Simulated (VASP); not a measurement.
# MgF2 (Pa-3) in VASP: settings compared

One crystal, MgF2, is run at these levels: PBEsol, r2SCAN; tasks: single point.

All numbers are computed with VASP 6.6.1; they aren't measurements. Logs are shortened: lines on timing, memory, paths and dates and some standing lists are left out, and cuts for length are marked.

## 1. The structure

Symmetry: Pa-3, No. 205, cubic system. Conventional cell: a = 4.937 Å, b = 4.937 Å, c = 4.937 Å, α = 90.00°, β = 90.00°, γ = 90.00°. Mg (site symmetry -3) is surrounded by 6 F at 2.02 Å. Around F (site symmetry 3) lie 3 Mg at 2.02 Å.

The cell comes from a database or a generator and needn't be the stable form of this composition.

## 2. Single point, PBEsol

INCAR

```
SYSTEM = MgF2
PREC     = Accurate       ! precision mode
ENCUT    = 700            ! plane-wave cutoff, eV
EDIFF    = 1E-6           ! SCF threshold, eV
ISMEAR   = 0              ! smearing method
SIGMA    = 0.02           ! smearing width, eV
LREAL    = .FALSE.        ! projectors in reciprocal space
LASPH    = .TRUE.         ! aspherical terms in the spheres
NELM     = 60             ! most SCF steps
ALGO     = Normal         ! electronic algorithm
ISIF     = 2              ! what is computed and relaxed
LWAVE    = .FALSE.        ! write WAVECAR
LCHARG   = .FALSE.        ! write CHGCAR
GGA      = PS             ! functional
```

KPOINTS

```
Automatic mesh
0
G
  4 4 4
  0 0 0
```

POSCAR

```
MgF2
1.0
    4.9368700000      0.0000000000      0.0000000000
    0.0000000000      4.9368700000      0.0000000000
    0.0000000000      0.0000000000      4.9368700000
Mg F
4 8
Direct
    0.0000000000      0.5000000000      0.5000000000
    0.5000000000      0.5000000000      0.0000000000
    0.5000000000      0.0000000000      0.5000000000
    0.0000000000      1.0000000000      0.0000000000
    0.3404000000      0.1596000000      0.8404000000
    0.1596000000      0.8404000000      0.3404000000
    0.8404000000      0.3404000000      0.1596000000
    0.6596000000      0.6596000000      0.6596000000
    0.3404000000      0.3404000000      0.3404000000
    0.1596000000      0.6596000000      0.8404000000
    0.8404000000      0.1596000000      0.6596000000
    0.6596000000      0.8404000000      0.1596000000
```

Potentials or basis: VASP PAW PBE potentials, release 64 (Mg, F).

The run is started by

```console
cat potpaw_PBE.64/Mg/POTCAR potpaw_PBE.64/F/POTCAR > POTCAR
mpirun -np 1 vasp_std > vasp.out
```

OUTCAR:

```text
SYSTEM = MgF2
   PREC = Accurate
   ENCUT = 700
   EDIFF = 1E-6
   ISMEAR = 0
   LREAL = .FALSE.
   LASPH = .TRUE.
   NELM = 60
   ISIF = 2
   GGA = PS

 ion  position               nearest neighbor table
   1  0.000  0.500  0.500-   6 2.02   7 2.02   8 2.02   9 2.02  10 2.02  11 2.02   2 3.49   3 3.49
                             4 3.49   2 3.49   4 3.49   3 3.49   4 3.49   4 3.49   2 3.49   3 3.49
   2  0.500  0.500  0.000-   5 2.02   7 2.02   8 2.02   9 2.02  10 2.02  12 2.02   1 3.49   3 3.49
                             4 3.49   1 3.49   3 3.49   3 3.49   4 3.49   3 3.49   1 3.49   4 3.49
   3  0.500  0.000  0.500-   5 2.02   6 2.02   8 2.02   9 2.02  11 2.02  12 2.02   1 3.49   2 3.49
                             4 3.49   2 3.49   4 3.49   1 3.49   2 3.49   2 3.49   1 3.49   4 3.49
   4  0.000  0.000  0.000-   5 2.02   6 2.02   7 2.02  10 2.02  11 2.02  12 2.02   1 3.49   2 3.49
                             3 3.49   1 3.49   3 3.49   1 3.49   2 3.49   1 3.49   2 3.49   3 3.49
   5  0.340  0.160  0.840-   2 2.02   3 2.02   4 2.02
   6  0.160  0.840  0.340-   1 2.02   3 2.02   4 2.02
   7  0.840  0.340  0.160-   1 2.02   2 2.02   4 2.02
   8  0.660  0.660  0.660-   1 2.02   2 2.02   3 2.02
   9  0.340  0.340  0.340-   1 2.02   2 2.02   3 2.02
  10  0.160  0.660  0.840-   1 2.02   2 2.02   4 2.02
  11  0.840  0.160  0.660-   1 2.02   3 2.02   4 2.02
  12  0.660  0.840  0.160-   2 2.02   3 2.02   4 2.02

  LATTYP: Found a simple cubic cell.
 ALAT       =     4.9368700000

  Lattice vectors:

 A1 = (   4.9368700000,   0.0000000000,   0.0000000000)
 A2 = (   0.0000000000,   4.9368700000,   0.0000000000)
 A3 = (   0.0000000000,   0.0000000000,   4.9368700000)

Analysis of symmetry for initial positions (statically):
=====================================================================
 Subroutine PRICEL returns:
 Original cell was already a primitive cell.

 Routine SETGRP: Setting up the symmetry group for a
 simple cubic supercell.

 Subroutine GETGRP returns: Found 24 space group operations
 (whereof  6 operations were pure point group operations)
 out of a pool of 48 trial point group operations.

The static configuration has the point symmetry S_6 .
 The point group associated with its full space group is T_h .

Analysis of symmetry for dynamics (positions and initial velocities):
=====================================================================
 Subroutine PRICEL returns:
 Original cell was already a primitive cell.

 Routine SETGRP: Setting up the symmetry group for a
 simple cubic supercell.

 Subroutine GETGRP returns: Found 24 space group operations
 (whereof  6 operations were pure point group operations)
 out of a pool of 48 trial point group operations.

The dynamic configuration has the point symmetry S_6 .
 The point group associated with its full space group is T_h .

 Subroutine INISYM returns: Found 24 space group operations
 (whereof  6 operations are pure point group operations),
 and found     1 'primitive' translations

----------------------------------------------------------------------------------------

                                     Primitive cell

  volume of cell :     120.3248

  direct lattice vectors                    reciprocal lattice vectors
     4.936870000  0.000000000  0.000000000     0.202557491  0.000000000  0.000000000
     0.000000000  4.936870000  0.000000000     0.000000000  0.202557491  0.000000000
     0.000000000  0.000000000  4.936870000     0.000000000  0.000000000  0.202557491

  length of vectors
     4.936870000  4.936870000  4.936870000     0.202557491  0.202557491  0.202557491

  position of ions in fractional coordinates (direct lattice)
     0.000000000  0.500000000  0.500000000
     0.500000000  0.500000000  0.000000000
     0.500000000  0.000000000  0.500000000
     0.000000000  0.000000000  0.000000000
     0.340400000  0.159600000  0.840400000
     0.159600000  0.840400000  0.340400000
     0.840400000  0.340400000  0.159600000
     0.659600000  0.659600000  0.659600000
     0.340400000  0.340400000  0.340400000
     0.159600000  0.659600000  0.840400000
     0.840400000  0.159600000  0.659600000
     0.659600000  0.840400000  0.159600000

  ion indices of the primitive-cell ions
   primitive index   ion index
                 1           1
                 2           2
                 3           3
                 4           4
                 5           5
                 6           6
                 7           7
                 8           8
                 9           9
                10          10
                11          11
                12          12

----------------------------------------------------------------------------------------

 KPOINTS: Automatic mesh

Automatic generation of k-mesh.
 Grid dimensions read from file:
 generate k-points for:    4    4    4

 Generating k-lattice:

  Cartesian coordinates                     Fractional coordinates (reciprocal lattice)
     0.050639373  0.000000000  0.000000000     0.250000000  0.000000000  0.000000000
     0.000000000  0.050639373  0.000000000     0.000000000  0.250000000  0.000000000
     0.000000000  0.000000000  0.050639373     0.000000000  0.000000000  0.250000000

  Length of vectors
     0.050639373  0.050639373  0.050639373

  Shift w.r.t. Gamma in fractional coordinates (k-lattice)
     0.000000000  0.000000000  0.000000000

 Subroutine IBZKPT returns following result:
 ===========================================

 Found     11 irreducible k-points:

 Following reciprocal coordinates:
            Coordinates               Weight
  0.000000  0.000000  0.000000      1.000000
  0.250000  0.000000  0.000000      6.000000
  0.500000  0.000000  0.000000      3.000000
  0.250000  0.250000  0.000000     12.000000
  0.500000  0.250000  0.000000      6.000000
 -0.250000  0.500000  0.000000      6.000000
  0.500000  0.500000  0.000000      3.000000
  0.250000  0.250000  0.250000      8.000000
  0.500000  0.250000  0.250000     12.000000
  0.500000  0.500000  0.250000      6.000000
  0.500000  0.500000  0.500000      1.000000
   k-points           NKPTS =     11   k-points in BZ     NKDIM =     11   number of bands    NBANDS=     39
   number of dos      NEDOS =    301   number of ions     NIONS =     12
   total plane-waves  NPLWV = 110592
   dimension x,y,z NGX =    48 NGY =   48 NGZ =   48
   dimension x,y,z NGXF=    96 NGYF=   96 NGZF=   96
   ions per type =               4   8
   NGX,Y,Z   is equivalent  to a cutoff of  16.16, 16.16, 16.16 a.u.
   NGXF,Y,Z  is equivalent  to a cutoff of  32.33, 32.33, 32.33 a.u.
 SYSTEM =  MgF2
   PREC   = accura    normal or accurate (medium, high low for compatibility)
   ISTART =      0    job   : 0-new  1-cont  2-samecut
   ICHARG =      2    charge: 1-file 2-atom 10-const
   ISPIN  =      1    spin polarized calculation?
   LNONCOLLINEAR =      F non collinear calculations
   LSORBIT =      F    spin-orbit coupling
   LASPH  =      T    aspherical Exc in radial PAW
   ENCUT  =  700.0 eV  51.45 Ry    7.17 a.u.  10.65 10.65 10.65*2*pi/ulx,y,z
   NELM   =     60;   NELMIN=  2; NELMDL= -5     # of ELM steps
   EDIFF  = 0.1E-05   stopping-criterion for ELM
   LREAL  =      F    real-space projection
   EDIFFG = 0.1E-04   stopping-criterion for IOM
   NSW    =      0    number of steps for IOM
   IBRION =     -1    ionic relax: 0-MD 1-quasi-New 2-CG
   NFREE  =      0    steps in history (QN), initial steepest desc. (CG)
   ISIF   =      2    stress and relaxation
   ISYM   =      2    0-nonsym 1-usesym 2-fastsym
   POTIM  = 0.5000    time-step for ionic-motion
   TEBEG  =    0.0;   TEEND  =   0.0 temperature during run
   PSTRESS=    0.0 pullay stress
   NELECT =      64.0000    total number of electrons
   NUPDOWN=      -1.0000    fix difference up-down
   EMIN   =  10.00;   EMAX   =-10.00  energy-range for DOS
   EFERMI =   0.00;   METHOD = LEGACY
   ISMEAR =     0;   SIGMA  =   0.02  broadening in eV -4-tet -1-fermi 0-gaus
   EFERMI_NEDOS =   21; number of points for ismear=-14 and -15
   IALGO  =     38    algorithm
   IMIX   =      4    mixing-type and parameters
     AMIX     =   0.40;   BMIX     =  1.00
     AMIX_MAG =   1.60;   BMIX_MAG =  1.00
  volume/ion in A,a.u.               =      10.03        67.67
  Fermi-wavevector in a.u.,A,eV,Ry     =   1.326426  2.506582 23.938183  1.759407
  Thomas-Fermi vector in A             =   2.455814
   LORBIT       =      0    0 simple, 1 ext, 2 COOP (PROOUT), +10 PAW based schemes
   GGA     = PS    functional components
   LHFCALC =     F    Hartree Fock is set to
   AEXX    =    0.0000 exact exchange contribution
   IVDW    =     0    specifies the selected vdW correction
   LEPSILON=     F    determine dielectric tensor
   LRPA    =     F    only Hartree local field effects (RPA)
 non-spin polarized calculation
 Gauss-broadening in eV      SIGMA  =   0.02
  energy-cutoff  :      700.00
  volume of cell :      120.32
 maximum number of plane-waves:      5088
 NGX is ok and might be reduce to    48
   NGX = 21   NGY = 21   NGZ = 21

 number of electron      64.0000007 magnetization

 Free energy of the ion-electron system (eV)
  ---------------------------------------------------
  ext. energy  EPLUGINS =         0.00000000
  ---------------------------------------------------
  free energy    TOTEN  =       -64.58904698 eV

  energy without entropy =      -64.58904698  energy(sigma->0) =      -64.58904698

 E-fermi :  -0.4055     XC(G=0): -10.5293

 val. band max:       -0.5317419726   @ k =   0.0000   0.0000   0.0000
 cond. band min:       6.3336771695   @ k =   0.0000   0.0000   0.0000
 fundamental gap:      6.8654191421
 Fermi energy:        -0.4054589486

 k-point     1 :       0.0000    0.0000    0.0000
  band No.  band energies     occupation
      1     -21.3390      2.00000
      2     -20.5144      2.00000
      3     -20.5144      2.00000
      4     -20.5144      2.00000
      5     -20.2977      2.00000
      6     -20.2977      2.00000
[... 451 lines left out ...]
     38      11.4154      0.00000
     39      11.4154      0.00000

------------------------ aborting loop because EDIFF is reached ----------------------------------------

  FORCE on cell =-STRESS in cart. coord.  units (eV):
  Direction    XX          YY          ZZ          XY          YZ          ZX
  --------------------------------------------------------------------------------------
  -------------------------------------------------------------------------------------
  Total       -0.0074228     -0.0074228     -0.0074228     -0.0000000     -0.0000000     -0.0000000
  in kB       -0.0988381     -0.0988381     -0.0988381     -0.0000000     -0.0000000     -0.0000000
  external PRESSURE =      -0.0988381 kB  Pullay stress =       0.0000000 kB

 VOLUME and BASIS-vectors are now :
 -----------------------------------------------------------------------------
  energy-cutoff  :      700.00
  volume of cell :      120.32
      direct lattice vectors                 reciprocal lattice vectors
     4.936870000  0.000000000  0.000000000     0.202557491  0.000000000  0.000000000
     0.000000000  4.936870000  0.000000000     0.000000000  0.202557491  0.000000000
     0.000000000  0.000000000  4.936870000     0.000000000  0.000000000  0.202557491

 POSITION                                       TOTAL-FORCE (eV/Angst)
 -----------------------------------------------------------------------------------
      0.00000      2.46843      2.46843        -0.000000      0.000000     -0.000000
      2.46843      2.46843      0.00000        -0.000000      0.000000     -0.000000
      2.46843      0.00000      2.46843        -0.000000      0.000000     -0.000000
      0.00000      0.00000      0.00000        -0.000000      0.000000     -0.000000
      1.68051      0.78792      4.14895        -0.000643      0.000643     -0.000643
      0.78792      4.14895      1.68051         0.000643     -0.000643     -0.000643
      4.14895      1.68051      0.78792        -0.000643     -0.000643      0.000643
      3.25636      3.25636      3.25636         0.000643      0.000643      0.000643
      1.68051      1.68051      1.68051        -0.000643     -0.000643     -0.000643
      0.78792      3.25636      4.14895         0.000643      0.000643     -0.000643
      4.14895      0.78792      3.25636        -0.000643      0.000643      0.000643
      3.25636      4.14895      0.78792         0.000643     -0.000643      0.000643
 -----------------------------------------------------------------------------------
    total drift:                                0.000000      0.000000      0.000000

  FREE ENERGIE OF THE ION-ELECTRON SYSTEM (eV)
  ---------------------------------------------------
  free  energy   TOTEN  =       -64.5890469763 eV

  energy  without entropy=      -64.5890469763  energy(sigma->0) =      -64.58904698
```

Wall time 62 s (1 thread of Intel Xeon Platinum 8488C (Sapphire Rapids), shared host); peak memory 0.34 GiB.

Results:

| Quantity | Value |
| --- | --- |
| Free energy | -64.5890 eV |
| Pressure | 0.0 GPa |
| Band gap on the k mesh | 6.87 eV, direct |

Levels at points of the mesh, in eV from the valence-band top:
```
           k point  band 30  band 31  band 32  band 33  band 34  band 35
(0.00, 0.00, 0.00)     0.00     0.00     0.00     6.87    12.55    12.55
(0.50, 0.00, 0.00)    -0.30    -0.07    -0.07     9.17     9.17    12.92
(0.50, 0.50, 0.00)    -0.28    -0.28    -0.28    10.74    10.74    10.74
(0.50, 0.50, 0.50)    -0.51    -0.51    -0.51    11.86    11.86    11.86
```

Caveat: the PAW data sets were made with another functional, which shifts forces and pressure a little.

[end of part 1 of 3]
